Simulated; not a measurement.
# Ga: what the functional changes

How much do pressure and electronic structure of Ga hang on the functional? The cell is held and solved under LDA, PBEsol, r²SCAN. Some runs scale the volume too.

Computed with an electronic-structure code (DFT, scalar-relativistic, functionals as named in each step, unless a step's input says otherwise).

2 further runs of the same task are left out: 2 that didn't finish.

## Step 1: The structure to begin with

The structure is tetragonal, space group I4/mmm (No. 139). The conventional cell has a = 2.808 Å, b = 2.808 Å, c = 4.458 Å, α = 90.00°, β = 90.00°, γ = 90.00°. Ga (site symmetry 4/mmm) has 12 Ga at 2.81 to 2.99 Å as nearest neighbours.

As a file:

```xyz
1
Lattice="-1.4040 1.4040 2.2290 1.4040 -1.4040 2.2290 1.4040 1.4040 -2.2290" Properties=species:S:1:pos:R:3 pbc="T T T"
Ga    0.0000    0.0000    0.0000
```

## Step 2: LDA, LAPW

File input.yaml:

```yaml
crystal:
  lattice:
    - [-1.404, 1.404, 2.229]
    - [1.404, -1.404, 2.229]
    - [1.404, 1.404, -2.229]
  atoms:
    - { symbol: Ga, position: [0.0, 0.0, 0.0] }
kpoints:
  mp_grid: { grid: [16, 16, 16] }
  band_path:
    path:
      - [0.0, 0.0, 0.0]
      - [0.0, 0.0, 0.5]
      - [0.25, 0.25, 0.25]
      - [0.0, 0.5, 0.0]
      - [0.0, 0.0, 0.0]
      - [0.5, 0.5, -0.5]
      - [0.3491868475, 0.6508131525, -0.3491868475]
      - [-0.3491868475, 0.3491868475, 0.3491868475]
      - [0.0, 0.0, 0.0]
    npoints: 5
scf:
  occupations: { method: fermi_dirac, width: 0.03 }
hamiltonian:
  xc: lda
  pseudopotentials: { kind: all_electron, lapw: { basis_error: 0.001 } }
output:
  forces: true
  stress: true
  eigenvalues: true
```

The run is started by

```
dft run input.yaml --threads 1 --pin off --max-ram 2048MiB --backend cpu --events-out ev --progress --plain --runs-dir out
```

## Step 3: LDA, PAW

Edit input.yaml of step 2 so:

```diff
@@ -25,3 +25,3 @@
   xc: lda
-  pseudopotentials: { kind: all_electron, lapw: { basis_error: 0.001 } }
+  pseudopotentials: { kind: paw }
 output:
@@ -30 +30,2 @@
   eigenvalues: true
+  efg: { contact_densities: true }
```

## Step 4: PBEsol, LAPW

Edit input.yaml of step 3 so:

```diff
@@ -24,4 +24,4 @@
 hamiltonian:
-  xc: lda
-  pseudopotentials: { kind: paw }
+  xc: pbesol
+  pseudopotentials: { kind: all_electron, lapw: { basis_error: 0.001 } }
 output:
@@ -30,2 +30 @@
   eigenvalues: true
-  efg: { contact_densities: true }
```

## Step 5: PBEsol, PAW

Edit input.yaml of step 4 so:

```diff
@@ -25,3 +25,3 @@
   xc: pbesol
-  pseudopotentials: { kind: all_electron, lapw: { basis_error: 0.001 } }
+  pseudopotentials: { kind: paw }
 output:
@@ -30 +30,2 @@
   eigenvalues: true
+  efg: { contact_densities: true }
```

## Step 6: r²SCAN, LAPW

Edit input.yaml of step 5 so:

```diff
@@ -24,4 +24,4 @@
 hamiltonian:
-  xc: pbesol
-  pseudopotentials: { kind: paw }
+  xc: r2scan
+  pseudopotentials: { kind: all_electron, lapw: { basis_error: 0.001 } }
 output:
@@ -30,2 +30 @@
   eigenvalues: true
-  efg: { contact_densities: true }
```

## Step 7: r²SCAN, PAW

Edit input.yaml of step 6 so:

```diff
@@ -25,3 +25,3 @@
   xc: r2scan
-  pseudopotentials: { kind: all_electron, lapw: { basis_error: 0.001 } }
+  pseudopotentials: { kind: paw }
 output:
@@ -30 +30,6 @@
   eigenvalues: true
+  efg: { contact_densities: true }
+  write_density: true
+  write_potential: true
+  elf: true
+  volumetric_format: npy
```

## Step 8: r²SCAN, LAPW, volume × 0.96

File input.yaml:

```yaml
crystal:
  lattice:
    - [-1.3850247009, 1.3850247009, 2.1988746855]
    - [1.3850247009, -1.3850247009, 2.1988746855]
    - [1.3850247009, 1.3850247009, -2.1988746855]
  atoms:
    - { symbol: Ga, position: [0.0, 0.0, 0.0] }
kpoints:
  mp_grid: { grid: [16, 16, 16] }
scf:
  occupations: { method: fermi_dirac, width: 0.03 }
hamiltonian:
  xc: r2scan
  pseudopotentials: { kind: all_electron, lapw: { basis_error: 0.001 } }
output:
  forces: true
  stress: true
  eigenvalues: true
```

## Step 9: r²SCAN, PAW, volume × 0.96

Edit input.yaml of step 8 so:

```diff
@@ -13,3 +13,3 @@
   xc: r2scan
-  pseudopotentials: { kind: all_electron, lapw: { basis_error: 0.001 } }
+  pseudopotentials: { kind: paw }
 output:
@@ -18 +18,6 @@
   eigenvalues: true
+  efg: { contact_densities: true }
+  write_density: true
+  write_potential: true
+  elf: true
+  volumetric_format: npy
```

(Steps that only read results are left out.)

Q: Predict the outcome of this session. Wanted: pressure, LDA; pressure, PBEsol; pressure, r²SCAN; pressure, r²SCAN, LAPW, volume × 0.96.

**Answer**, as computed:

| quantity | value |
| --- | --- |
| pressure, LDA (LAPW) | -1.49 GPa |
| pressure, PBEsol (LAPW) | 0.64 GPa |
| pressure, r²SCAN (LAPW) | 1.14 GPa |
| pressure, r²SCAN, LAPW, volume × 0.96 | 3.97 GPa |

What this shows: LAPW pressures run LDA (-1.5 GPa) < PBEsol (0.6 GPa) < r²SCAN (1.1 GPa); a lower pressure means a smaller equilibrium volume. A straight line through the two r²SCAN volumes puts zero pressure near 17.86 Å³/atom. Over the pairs set side by side here (LDA, PBEsol, r²SCAN, r²SCAN), PAW stays within 0.04 GPa of LAPW.

Run times: 8 timed runs behind this needed 4 to 15 s of wall time each (median 10 s), on one thread of Intel Xeon Platinum 8488C (Sapphire Rapids). The hosts were shared, and the program was a development build.
